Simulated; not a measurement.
Polymorphs of PbBrF

These are results of DFT PBE, scalar-relativistic, plane waves, PAW, not measurements. All cells share a 420 eV cutoff and Γ-centred k meshes spaced at most about 0.3 Å⁻¹ (2π included). No spin polarisation.

Formation energies are uncorrected and refer to the elements' standard structures at the same level (F₂ as a molecule). The references include crystalline Br.

All energies are static (0 K, no zero-point motion). Larger cells and other orderings weren't all tried, so the list isn't exhaustive. No dispersion correction is applied, so the spacing and binding between layers, chains or molecules are poorly described (P4/nmm, Pmmn, Immm), and this can change margins and order among such cells. These runs have no spin–orbit coupling, which can matter for Pb. Kohn–Sham gaps at this level usually fall short of measured ones. The missing spin–orbit coupling can work the other way here. The reference form of Br is held partly by dispersion forces, which this level lacks.

Invented guesses and database cells were relaxed alike, and ends that match in structure were merged. ΔE counts from the first row. Coordination counts Br or F atoms around Pb (for each partner element, those within 1.25 times its shortest distance or 1.15 times the sum of covalent radii, where it is the nearest in units of that sum or under 1.3; a plus sign parts groups by distance over the sum of covalent radii; the shortest distance is added where it exceeds 1.18 times the sum of covalent radii). The ends were matched against large subsets of the Crystallography Open Database and the Materials Project, so a missing match doesn't prove that a structure is unreported.

```
#                reached from  type and space group  atoms  Å³/atom     coordination  ΔE (meV/atom)  gap on mesh (eV)  in databases
1  a cell as deposited in COD      P4/nmm (No. 129)      6     24.2  Pb 8 from 2.6 Å              0              2.68           COD
2        CeCuSn type (P6_3mc)      P6_3mc (No. 186)      6     27.2             Pb 7             53              3.24      no match
3         CeSiAg type (P-6m2)       P-6m2 (No. 187)      3     24.1  Pb 9 from 2.5 Å             63              2.82      no match
4           DyClO type (Pmmn)         Pmmn (No. 59)      6     33.5           Pb 2+4             89              3.01      no match
5          EuZnGe type (Immm)         Immm (No. 71)      6     28.2             Pb 4            150              2.93      no match
```

The lowest: Space group P4/nmm (No. 129), tetragonal, a = 4.157 Å, c = 8.397 Å. Pb is surrounded by 4 F at 2.57 Å and 4 Br at 3.22 Å; Br is surrounded by 4 Pb at 3.22 Å and 4 F at 3.51 Å; F has 4 Pb at 2.57 Å, 4 F at 2.94 Å and 4 Br at 3.51 Å. Its energy over the elements is −1.661 eV/atom. It is a structure that the Crystallography Open Database (COD) lists.

```
Pb Br F
1.0
     4.15748    0.00000    0.00000
     0.00000    4.15748    0.00000
     0.00000    0.00000    8.39731
Pb Br F
2 2 2
Direct
  0.00000 0.50000 0.18014
  0.50000 0.00000 0.81986
  0.00000 0.50000 0.66374
  0.50000 0.00000 0.33626
  0.50000 0.50000 0.00000
  0.00000 0.00000 0.00000
```

The second: Space group P6_3mc (No. 186), hexagonal, a = 4.264 Å, c = 10.372 Å. Pb has 3 F at 2.51 Å and 4 Br at 3.14–3.24 Å; Br has 4 Pb at 3.14–3.24 Å, 3 F at 3.47 Å and 3 F at 3.69 Å; F is surrounded by 3 Pb at 2.51 Å, 3 Br at 3.47 Å and 3 Br at 3.69 Å. Counting Br or F atoms around Pb, the first has Pb 8 from 2.6 Å and the second has Pb 7. Cells relaxed within their symmetry can be saddle points.

Space group P6_3mc (No. 186). a = 4.264 Å, b = 4.264 Å, c = 10.372 Å, α = 90.00°, β = 90.00°, γ = 120.00°
```tsv
atom	site	symmetry	x	y	z
Pb	2b	3m.	0.6667	0.3333	0.1227
Br	2b	3m.	0.3333	0.6667	0.3100
F	2a	3m.	0.0000	0.0000	0.0749
```

Some types were kept out of the candidates beforehand, so the set may lack a known form.
